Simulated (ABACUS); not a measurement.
ScAl: equation of state with PBE

Crystal: ScAl.

```
Sc Al
1.0
     3.37035    0.00000    0.00000
     0.00000    3.37035    0.00000
     0.00000    0.00000    3.37035
Sc Al
1 1
Cartesian
  1.6852 1.6852 1.6852
  0.0000 0.0000 0.0000
```

The cell comes from a database or a generator and needn't be the stable form of this composition.

```json
{
  "Program": "ABACUS 3.10.1",
  "Task": "equation of state",
  "Functional": "PBE",
  "Potentials or basis": "PseudoDojo NC SR 0.4.1 PBE standard",
  "Cutoff": "1075 eV",
  "Density cutoff": "4299 eV",
  "Basis": "plane waves",
  "k mesh": "8 × 8 × 8",
  "Occupations": "fermi-dirac, width 0.05 eV",
  "Spin": "no spin polarisation"
}
```

```yaml
Equilibrium_volume: 19.27 Å³/atom
Bulk_modulus: 77 GPa
Pressure_derivative_of_the_bulk_modulus: 4.0
```

Energy against volume, from the lowest point:
```csv
volume (Å³/atom),energy (meV/atom)
17.994,22.71
18.377,10.67
18.759,3.25
19.142,0.00
19.525,0.56
19.908,4.56
20.291,11.65
```

All runs of the series together: 52 s on 4 threads of Intel(R) Xeon(R) Platinum 8375C CPU @ 2.90GHz (Ice Lake), on a shared host.
